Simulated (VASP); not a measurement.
# ScH2 (Fm-3m) in VASP: equation of state

Aim: energy against volume of ScH2 in PBE, for its equilibrium volume and stiffness.

Program: VASP 6.6.1. These are calculated values, not measurements. Logs are shortened: lines on timing, memory, paths and dates and some standing lists are left out, and cuts for length are marked.

### Step 1. The crystal as given

It takes space group Fm-3m (No. 225, cubic). Conventional cell: a = 4.783 Å, b = 4.783 Å, c = 4.783 Å, α = 90.00°, β = 90.00°, γ = 90.00°. Around Sc (site symmetry m-3m) lie 8 H at 2.07 Å. Around H (site symmetry -43m) lie 4 Sc at 2.07 Å.

### Step 2. Equation of state, PBE, 8.57 Å³/atom (volume scaled by 0.94)

Input file INCAR:

```
SYSTEM = ScH2
ALGO = Normal ; EDIFF = 1E-7
ENCUT = 520 ; GGA = PE
ISIF = 2 ; ISMEAR = -1
LASPH = .True. ; LCHARG = .False.
LREAL = .False. ; LWAVE = .False.
NBANDS = 14 ; NELM = 60
PREC = Accurate ; SIGMA = 0.05
```

Input file KPOINTS:

```
k-points
0
Gamma
  10 10 10
  0 0 0
```

Input file POSCAR:

```
ScH2
1.0
    0.0000000000      2.3427536480      2.3427536480
    2.3427536480      0.0000000000      2.3427536480
    2.3427536480      2.3427536480      0.0000000000
Sc H
1 2
Direct
    0.0000000000      0.0000000000      0.0000000000
    0.7500000000      0.7500000000      0.7500000000
    0.2500000000      0.2500000000      0.2500000000
```

Potentials or basis: VASP PAW PBE potentials, release 64 (Sc_sv, H).

Run with:

```console
cat potpaw_PBE.64/Sc_sv/POTCAR potpaw_PBE.64/H/POTCAR > POTCAR
mpirun -np 1 vasp_std > vasp.out
```

OUTCAR:

```text
SYSTEM = ScH2
   EDIFF = 1E-7
   ENCUT = 520
   GGA = PE
   ISIF = 2
   ISMEAR = -1
   LASPH = .True.
   LREAL = .False.
   NELM = 60
   PREC = Accurate

 ion  position               nearest neighbor table
   1  0.000  0.000  0.000-   2 2.03   2 2.03   2 2.03   2 2.03   3 2.03   3 2.03   3 2.03   3 2.03

   2  0.750  0.750  0.750-   1 2.03   1 2.03   1 2.03   1 2.03
   3  0.250  0.250  0.250-   1 2.03   1 2.03   1 2.03   1 2.03

  LATTYP: Found a face centered cubic cell.
 ALAT       =     4.6855072960

  Lattice vectors:

 A1 = (   0.0000000000,   2.3427536480,   2.3427536480)
 A2 = (   2.3427536480,   0.0000000000,   2.3427536480)
 A3 = (   2.3427536480,   2.3427536480,   0.0000000000)

Analysis of symmetry for initial positions (statically):
=====================================================================
 Subroutine PRICEL returns:
 Original cell was already a primitive cell.

 Routine SETGRP: Setting up the symmetry group for a
 face centered cubic supercell.

 Subroutine GETGRP returns: Found 48 space group operations
 (whereof 48 operations were pure point group operations)
 out of a pool of 48 trial point group operations.

The static configuration has the point symmetry O_h .

Analysis of symmetry for dynamics (positions and initial velocities):
=====================================================================
 Subroutine PRICEL returns:
 Original cell was already a primitive cell.

 Routine SETGRP: Setting up the symmetry group for a
 face centered cubic supercell.

 Subroutine GETGRP returns: Found 48 space group operations
 (whereof 48 operations were pure point group operations)
 out of a pool of 48 trial point group operations.

The dynamic configuration has the point symmetry O_h .

 Subroutine INISYM returns: Found 48 space group operations
 (whereof 48 operations are pure point group operations),
 and found     1 'primitive' translations

----------------------------------------------------------------------------------------

                                     Primitive cell

  volume of cell :      25.7164

  direct lattice vectors                    reciprocal lattice vectors
     0.000000000  2.342753648  2.342753648    -0.213424062  0.213424062  0.213424062
     2.342753648  0.000000000  2.342753648     0.213424062 -0.213424062  0.213424062
     2.342753648  2.342753648  0.000000000     0.213424062  0.213424062 -0.213424062

  length of vectors
     3.313153982  3.313153982  3.313153982     0.369661319  0.369661319  0.369661319

[... 110 lines left out ...]
   ISIF   =      2    stress and relaxation
   ISYM   =      2    0-nonsym 1-usesym 2-fastsym
   POTIM  = 0.5000    time-step for ionic-motion
   TEBEG  =    0.0;   TEEND  =   0.0 temperature during run
   PSTRESS=    0.0 pullay stress
   NELECT =      13.0000    total number of electrons
   NUPDOWN=      -1.0000    fix difference up-down
   EMIN   =  10.00;   EMAX   =-10.00  energy-range for DOS
   EFERMI =   0.00;   METHOD = LEGACY
   ISMEAR =    -1;   SIGMA  =   0.05  broadening in eV -4-tet -1-fermi 0-gaus
   EFERMI_NEDOS =   21; number of points for ismear=-14 and -15
   IALGO  =     38    algorithm
   IMIX   =      4    mixing-type and parameters
     AMIX     =   0.40;   BMIX     =  1.00
     AMIX_MAG =   1.60;   BMIX_MAG =  1.00
  volume/ion in A,a.u.               =       8.57        57.85
  Fermi-wavevector in a.u.,A,eV,Ry     =   1.304125  2.464440 23.140011  1.700743
  Thomas-Fermi vector in A             =   2.435082
   LORBIT       =      0    0 simple, 1 ext, 2 COOP (PROOUT), +10 PAW based schemes
   GGA     = PE    functional components
   LHFCALC =     F    Hartree Fock is set to
   AEXX    =    0.0000 exact exchange contribution
   IVDW    =     0    specifies the selected vdW correction
   LEPSILON=     F    determine dielectric tensor
   LRPA    =     F    only Hartree local field effects (RPA)
 non-spin polarized calculation
  energy-cutoff  :      520.00
  volume of cell :       25.72
 maximum number of plane-waves:       701
 NGX is ok and might be reduce to    28
   NGX = 13   NGY = 13   NGZ = 13

 number of electron      12.9999999 magnetization

 Free energy of the ion-electron system (eV)
  ---------------------------------------------------
  ext. energy  EPLUGINS =         0.00000000
  ---------------------------------------------------
  free energy    TOTEN  =       -14.99861324 eV

  energy without entropy =      -14.99329705  energy(sigma->0) =      -14.99595514

 E-fermi :   4.4169     XC(G=0): -10.6696

 val. band max:        4.3158292797   @ k =  -0.4000   0.2000   0.0000
 cond. band min:       4.4172062437   @ k =  -0.2000   0.3000   0.1000
 fundamental gap:      0.1013769640
 Fermi energy:         4.4169175548

 k-point     1 :       0.0000    0.0000    0.0000
  band No.  band energies     occupation
      1     -44.9874      2.00000
      2     -23.4421      2.00000
      3     -23.4421      2.00000
      4     -23.4421      2.00000
      5      -4.8149      2.00000
      6       4.5783      0.07623
      7       5.3635      0.00000
      8       5.3635      0.00000
      9       5.3635      0.00000
     10       7.2062      0.00000
     11       7.2062      0.00000
     12      16.9038      0.00000
     13      19.1244      0.00000
     14      19.1244      0.00000
[... 649 lines left out ...]
      1     -44.9279      2.00000
      2     -23.7484      2.00000
      3     -23.6114      2.00000
      4     -23.5074      2.00000
      5      -1.7987      2.00000
      6       0.0736      2.00000
      7       4.4172      0.99711
      8       6.4391      0.00000
      9       6.8906      0.00000
     10       8.4513      0.00000
     11      10.6617      0.00000
     12      12.3573      0.00000
     13      13.2719      0.00000
     14      16.3821      0.00000

 [... further k-points ...]
[... 5 lines left out ...]
  --------------------------------------------------------------------------------------
  -------------------------------------------------------------------------------------
  Total        1.0109419      1.0109419      1.0109419      0.0000000      0.0000000     -0.0000000
  in kB       62.9835159     62.9835159     62.9835159      0.0000000      0.0000000     -0.0000000
  external PRESSURE =      62.9835159 kB  Pullay stress =       0.0000000 kB

 VOLUME and BASIS-vectors are now :
 -----------------------------------------------------------------------------
  energy-cutoff  :      520.00
  volume of cell :       25.72
      direct lattice vectors                 reciprocal lattice vectors
     0.000000000  2.342753648  2.342753648    -0.213424062  0.213424062  0.213424062
     2.342753648  0.000000000  2.342753648     0.213424062 -0.213424062  0.213424062
     2.342753648  2.342753648  0.000000000     0.213424062  0.213424062 -0.213424062

 POSITION                                       TOTAL-FORCE (eV/Angst)
 -----------------------------------------------------------------------------------
      0.00000      0.00000      0.00000        -0.000000      0.000000      0.000000
      3.51413      3.51413      3.51413         0.000000     -0.000000      0.000000
      1.17138      1.17138      1.17138         0.000000     -0.000000     -0.000000
 -----------------------------------------------------------------------------------
    total drift:                               -0.000000     -0.000000      0.000000

  FREE ENERGIE OF THE ION-ELECTRON SYSTEM (eV)
  ---------------------------------------------------
  free  energy   TOTEN  =       -14.9986132375 eV

  energy  without entropy=      -14.9932970488  energy(sigma->0) =      -14.99595514
```

stdout:

```text
POSCAR found type information on POSCAR ScH
 POSCAR found :  2 types and       3 ions
 scaLAPACK will be used
 LDA part: xc-table for (Slater+PW92), standard interpolation
 POSCAR, INCAR and KPOINTS ok, starting setup
 FFT: planning ... GRIDC
 FFT: planning ... GRID_SOFT
 FFT: planning ... GRID
 WAVECAR not read
 entering main loop
```

Run time: 14 s. Hardware: 1 thread of Intel Xeon 6975P-C (Granite Rapids), shared host; peak memory 0.15 GiB.

What came out:

* Free energy: -14.9986 eV
* Pressure: 6.3 GPa
* Band gap on the k mesh: none (metal or under the smearing width)

### Step 3. Equation of state, PBE, 8.75 Å³/atom (volume scaled by 0.96)

Input file INCAR:

```
SYSTEM = ScH2
PREC = Accurate
ENCUT = 520
EDIFF = 1E-7
ISMEAR = -1
SIGMA = 0.05
LREAL = .False.
LASPH = .True.
NELM = 60
ALGO = Normal
ISIF = 2
LWAVE = .False.
LCHARG = .False.
GGA = PE
NBANDS = 14
```

Input file KPOINTS:

```
Automatic mesh
0
Gamma
  10 10 10
  0 0 0
```

Input file POSCAR:

```
ScH2
1.0
    0.0000000000      2.3592524567      2.3592524567
    2.3592524567      0.0000000000      2.3592524567
    2.3592524567      2.3592524567      0.0000000000
Sc H
1 2
Direct
    0.0000000000      0.0000000000      0.0000000000
    0.7500000000      0.7500000000      0.7500000000
    0.2500000000      0.2500000000      0.2500000000
```

Potentials or basis: VASP PAW PBE potentials, release 64 (Sc_sv, H).

Run with:

```console
cat potpaw_PBE.64/Sc_sv/POTCAR potpaw_PBE.64/H/POTCAR > POTCAR
mpirun -np 1 vasp_std > vasp.out
```

It took 13 s on 1 thread of Intel Xeon 6975P-C (Granite Rapids), shared host; peak memory 0.15 GiB.

The run converged. Its results:

- Free energy: -15.0167 eV
- Pressure: 3.9 GPa
- Band gap on the k mesh: none (metal or under the smearing width)

### Step 4. Equation of state, PBE, 8.94 Å³/atom (volume scaled by 0.98)

INCAR, as its differences from that of step 3:

```diff
@@ -8,3 +8,3 @@
 LASPH = .True.
-NELM = 60
+NELM = 80
 ALGO = Normal
```

Input file KPOINTS:

```
regular mesh
0
Gamma
  10 10 10
  0 0 0
```

Input file POSCAR:

```
ScH2
1.0
    0.0000000000      2.3755236774      2.3755236774
    2.3755236774      0.0000000000      2.3755236774
    2.3755236774      2.3755236774      0.0000000000
Sc H
1 2
Direct
    0.0000000000      0.0000000000      0.0000000000
    0.7500000000      0.7500000000      0.7500000000
    0.2500000000      0.2500000000      0.2500000000
```

Run with:

```console
cat potpaw_PBE.64/Sc_sv/POTCAR potpaw_PBE.64/H/POTCAR > POTCAR
mpirun -np 1 vasp_std > vasp.out
```

Wall time 16 s (1 thread of Intel Xeon 6975P-C (Granite Rapids), shared host); peak memory 0.15 GiB.

Results (log left out):

| Item | Value |
| --- | --- |
| Free energy | -15.0269 eV |
| Pressure | 1.7 GPa |
| Band gap on the k mesh | none (metal or under the smearing width) |

### Step 5. Equation of state, PBE, 9.30 Å³/atom (volume scaled by 1.02)

Input file INCAR:

```
ALGO = Normal
EDIFF = 1E-7
ENCUT = 520
GGA = PE
ISIF = 2
ISMEAR = -1
LASPH = T
LCHARG = F
LREAL = F
LWAVE = F
NBANDS = 14
NELM = 60
PREC = Accurate
SIGMA = 0.05
```

Input file KPOINTS:

```
k-points
0
Gamma
  10 10 10
```

Input file POSCAR:

```
ScH2
1.0
    0.0000000000      2.4074137066      2.4074137066
    2.4074137066      0.0000000000      2.4074137066
    2.4074137066      2.4074137066      0.0000000000
Sc H
1 2
Direct
    0.0000000000      0.0000000000      0.0000000000
    0.7500000000      0.7500000000      0.7500000000
    0.2500000000      0.2500000000      0.2500000000
```

Run with:

```console
cat potpaw_PBE.64/Sc_sv/POTCAR potpaw_PBE.64/H/POTCAR > POTCAR
mpirun -np 1 vasp_std > vasp.out
```

Wall time 17 s (1 thread of Intel Xeon 6975P-C (Granite Rapids), shared host); peak memory 0.15 GiB.

Results (log left out):

```
Free energy            : -15.0263 eV
Pressure               : -2.1 GPa
Band gap on the k mesh : none (metal or under the smearing width)
```

### Step 6. Equation of state, PBE, 9.48 Å³/atom (volume scaled by 1.04)

Input file INCAR:

```
SYSTEM = ScH2
ALGO = Normal ; EDIFF = 1E-7
ENCUT = 520 ; GGA = PE
ISIF = 2 ; ISMEAR = -1
LASPH = .TRUE. ; LCHARG = .FALSE.
LREAL = .FALSE. ; LWAVE = .FALSE.
NBANDS = 14 ; NELM = 60
PREC = Accurate ; SIGMA = 0.05
```

Input file KPOINTS:

```
k-points
0
G
  10 10 10
  0 0 0
```

Input file POSCAR:

```
ScH2
1.0
    0.0000000000      2.4230467012      2.4230467012
    2.4230467012      0.0000000000      2.4230467012
    2.4230467012      2.4230467012      0.0000000000
Sc H
1 2
Direct
    0.0000000000      0.0000000000      0.0000000000
    0.7500000000      0.7500000000      0.7500000000
    0.2500000000      0.2500000000      0.2500000000
```

Potentials or basis: VASP PAW PBE potentials, release 64 (Sc_sv, H).

Run with:

```console
cat potpaw_PBE.64/Sc_sv/POTCAR potpaw_PBE.64/H/POTCAR > POTCAR
mpirun -np 1 vasp_std > vasp.out
```

It took 17 s on 1 thread of Intel Xeon 6975P-C (Granite Rapids), shared host; peak memory 0.14 GiB.

It converged, with:

* Free energy: -15.0169 eV
* Pressure: -3.8 GPa
* Band gap on the k mesh: none (metal or under the smearing width)

### Step 7. Equation of state, PBE, 9.67 Å³/atom (volume scaled by 1.06)

Input file INCAR:

```
  ALGO = Normal
  EDIFF = 1E-7
  ENCUT = 520
  GGA = PE
  ISIF = 2
  ISMEAR = -1
  LASPH = True
  LCHARG = False
  LREAL = False
  LWAVE = False
  NBANDS = 14
  NELM = 100
  PREC = Accurate
  SIGMA = 0.05
```

Input file KPOINTS:

```
k-points
0
Gamma
  10 10 10
```

Input file POSCAR:

```
ScH2
1.0
    0.0000000000      2.4384805358      2.4384805358
    2.4384805358      0.0000000000      2.4384805358
    2.4384805358      2.4384805358      0.0000000000
Sc H
1 2
Direct
    0.0000000000      0.0000000000      0.0000000000
    0.7500000000      0.7500000000      0.7500000000
    0.2500000000      0.2500000000      0.2500000000
```

Run with:

```console
cat potpaw_PBE.64/Sc_sv/POTCAR potpaw_PBE.64/H/POTCAR > POTCAR
mpirun -np 1 vasp_std > vasp.out
```

Wall time 15 s (1 thread of Intel Xeon 6975P-C (Granite Rapids), shared host); peak memory 0.15 GiB.

Results (log left out):

```yaml
Free_energy: -15.0021 eV
Pressure: -5.2 GPa
Band_gap_on_the_k_mesh: none (metal or under the smearing width)
```

### Step 8. Equation of state, PBE

Potentials or basis: VASP PAW PBE potentials, release 64 (Sc_sv, H).

This step only gathers the single runs of the series.

Results:

```yaml
Equilibrium_volume: 9.11 Å³/atom
Bulk_modulus: 96 GPa
Pressure_derivative_of_the_bulk_modulus: 3.8
```

Energy against volume, from the lowest point:
| volume (Å³/atom) | energy (meV/atom) |
| --- | --- |
| 8.572 | 10.41 |
| 8.755 | 4.39 |
| 8.937 | 0.99 |
| 9.119 | 0.00 |
| 9.302 | 1.17 |
| 9.484 | 4.31 |
| 9.666 | 9.24 |
